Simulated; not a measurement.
## What moves the gap on the k mesh of BAs?

```yaml
crystal:
  lattice:
    - [0.00000, 2.40963, 2.40963]
    - [2.40963, 0.00000, 2.40963]
    - [2.40963, 2.40963, 0.00000]
  atoms:
    - { symbol: B, position: [0.75000, 0.75000, 0.75000] }
    - { symbol: As, position: [0.00000, 0.00000, 0.00000] }
```

Atom numbers follow the list: B1, As2.

Structure from Materials Project entry mp-10044 (possibly hypothetical), not relaxed further.

Level of theory: DFT, LDA, all-electron LAPW, scalar-relativistic.

Sampling and basis: a Γ-centred 11×11×11 k mesh, Fermi–Dirac smearing of 0.01 eV, basis error target 1 meV/atom, no spin polarisation.

Semilocal functionals give too small gaps.

In this reference run the gap on the k mesh is 1.18 eV. Each change below is made alone, on the same k mesh, with fractional coordinates held unless an atom is moved; x, y and z are the Cartesian axes.

(1) Order the changes by the shift of the gap on the k mesh, most negative first.
A. z strained by +3 % at fixed volume
B. atom 2 (As) moved by (0.0000, 0.0000, 0.1200) Å
C. volume scaled by 0.975
D. volume scaled by 1.05

Answers

(1) B (-0.98 eV), A (-0.33 eV), C (-0.02 eV), D (+0.04 eV).

Timing: 5 timed runs behind this (inputs of 2 atoms) needed 13 to 52 s of wall time each (median 21 s), on one thread of Arm Neoverse V1. Launch command: `dft run input.yaml --threads 1 --pin off --max-ram 2048MiB --backend cpu --events-out ev --progress --plain --runs-dir out`. The hosts were shared, and the program was a development build.
